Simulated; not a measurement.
# Notes on CaZn2As2

```xyz
5
Lattice="4.2212 0.0000 0.0000 -2.1106 3.6556 0.0000 0.0000 0.0000 7.1097" Properties=species:S:1:pos:R:3 pbc="T T T"
As   -0.0002    2.4372    1.8364
As    2.1108    1.2184    5.2732
Ca    0.0000    0.0000    0.0000
Zn   -0.0002    2.4372    4.4812
Zn    2.1108    1.2184    2.6284
```

Method: PBE, no spin polarisation; PAW, plane waves to 420 eV, 9×9×5 Γ-centred mesh, gaussian occupations (width 0.1765 eV), atoms fixed.

Problem. Which element gives electrons and which takes them?

Solution. Bader charges in e: Ca +1.40, Zn +0.49, As -1.19. In the mean Ca gives up most and As takes most.

Problem. Describe some of the short contacts.

Solution. As–Zn at 2.56 Å: least valence density 0.35 e/Å³ and ELF 0.36 there. Ca–As at 3.05 Å: least valence density 0.14 e/Å³ and ELF 0.12 there, a closed-shell (ionic or weak) contact. Ca–Zn at 3.58 Å: least valence density 0.06 e/Å³ and ELF 0.05 there. Both are smooth PAW fields, read partly inside the augmentation spheres.

Problem. Which atom feels the largest force, and which way?

Solution. The largest is on As1 (and as large on other atoms): 0.05 eV/Å, components (0.00, 0.00, 0.05). It makes 72° with the line to a nearest neighbour, Zn5 at 2.56 Å.

Problem. What is the band gap?

Solution. The gap is 0.34 eV, direct at the points sampled.

Problem. What is the formation energy?

Solution. -0.66 eV an atom against the elements' usual phases (free molecules for gases, crystals otherwise, with no correction for O₂ or N₂), so it is bound against them; other compounds may still compete. Relaxing would lower it.

Problem. Is the cell too large or too small?

Solution. The pressure is -1.5 GPa (compression positive), so with the atoms held at these fractions the cell would first shrink.

Origin: a database entry at a rescaled volume. Caveats: wide smearing; the gap is not wide against the smearing.

Run time: the run behind this (5 atoms in its input) took 66 s of wall time on one thread (processor not recorded). The program was a development build.
